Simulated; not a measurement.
The cell is BiOBr (started from an entry of an open crystallographic database); cell and atoms were relaxed with r2SCAN+rVV10. Space group P4/nmm (No. 129), tetragonal; conventional cell a = 3.919 Å, c = 8.159 Å, 20.89 Å³ an atom. Around Bi lie 4 O at 2.32 Å and 4 Br at 3.18 Å; around Br lie 4 Bi at 3.18 Å; around O lie 4 Bi at 2.32 Å.

5 runs of a PAW code on this cell differ in the functional (and in the settings that go with it). Levels are in eV from each run's valence top; v1 is the last filled band, c1 the first empty one.

Run A, mean stress -0.9 GPa (compression positive):

| point | v5 | v3 | v1 | c1 | c2 | c3 |
| --- | --- | --- | --- | --- | --- | --- |
| Γ | -1.24 | -1.01 | -0.76 | 4.25 | 5.12 | 7.04 |
| X | -1.32 | -0.73 | -0.18 | 6.36 | 6.36 | 6.92 |
| M | -1.56 | -1.49 | -1.01 | 5.32 | 5.32 | 7.24 |

Run B, mean stress +1.2 GPa (compression positive):

| point | v5 | v3 | v1 | c1 | c2 | c3 |
| --- | --- | --- | --- | --- | --- | --- |
| Γ | -1.09 | -0.89 | -0.69 | 2.77 | 3.62 | 5.43 |
| X | -1.11 | -0.63 | -0.16 | 4.83 | 4.83 | 5.33 |
| M | -1.26 | -1.14 | -0.86 | 3.83 | 3.83 | 5.60 |

Run C, mean stress -2.7 GPa (compression positive):

| point | v5 | v3 | v1 | c1 | c2 | c3 |
| --- | --- | --- | --- | --- | --- | --- |
| Γ | -1.00 | -0.81 | -0.70 | 2.23 | 3.10 | 4.85 |
| X | -1.03 | -0.53 | -0.16 | 4.23 | 4.23 | 4.77 |
| M | -1.16 | -1.03 | -0.77 | 3.30 | 3.30 | 4.98 |

Run D, mean stress +0.3 GPa (compression positive):

| point | v5 | v3 | v1 | c1 | c2 | c3 |
| --- | --- | --- | --- | --- | --- | --- |
| Γ | -1.19 | -0.97 | -0.75 | 3.27 | 4.16 | 6.01 |
| X | -1.25 | -0.69 | -0.17 | 5.34 | 5.34 | 5.91 |
| M | -1.43 | -1.42 | -0.96 | 4.33 | 4.33 | 6.21 |

Run E, mean stress +3.7 GPa (compression positive):

| point | v5 | v3 | v1 | c1 | c2 | c3 |
| --- | --- | --- | --- | --- | --- | --- |
| Γ | -1.03 | -0.84 | -0.70 | 2.36 | 3.24 | 4.98 |
| X | -1.04 | -0.57 | -0.15 | 4.35 | 4.35 | 4.90 |
| M | -1.18 | -1.02 | -0.80 | 3.40 | 3.40 | 5.13 |

**Question.** Match the runs to LDA, PBE, r2SCAN, HSE06, r2SCAN0.

**Answer.** A is r2SCAN0, B is r2SCAN, C is LDA, D is HSE06, E is PBE. In order of the gap: LDA 2.04, PBE 2.17, r2SCAN 2.55, HSE06 3.04, r2SCAN0 3.99 eV.

Calculated for a static, non-magnetic cell.

Spin-orbit coupling is left out; in compounds of Pb, Bi, Tl or Hg it can lower a gap by up to about 1 eV, split its edges or invert the bands.

The stress of a hybrid is loosely converged in these runs.

The meshes of the hybrids are coarse, so their gaps aren't converged to the digits shown.

Time and hardware: 7 timed runs behind this (inputs of 6 atoms) took 3.1 to 74 s of wall time each (median 20 s), on 2 threads of AMD EPYC 7R13 (Zen 3), plus one NVIDIA H100 GPU for 2 of the runs. For example: LDA single point, 3.1 s on 2 threads; PBE band structure, 5.8 s on 2 threads; r2SCAN single point, 7.1 s on 2 threads; HSE06 single point, 34 s on one NVIDIA H100 GPU, with 2 threads; r2SCAN0 single point, 36 s on one NVIDIA H100 GPU, with 2 threads; r2SCAN+rVV10 relaxation, 74 s on 2 threads. Launch command of the longest: `dft run input.yaml --threads 2 --pin off --max-ram 29491MiB --backend cpu --events-out ev --progress --plain --runs-dir out`. The times give a sense of scale, and aren't a controlled comparison. The hosts were shared with other jobs. The program was a development build.
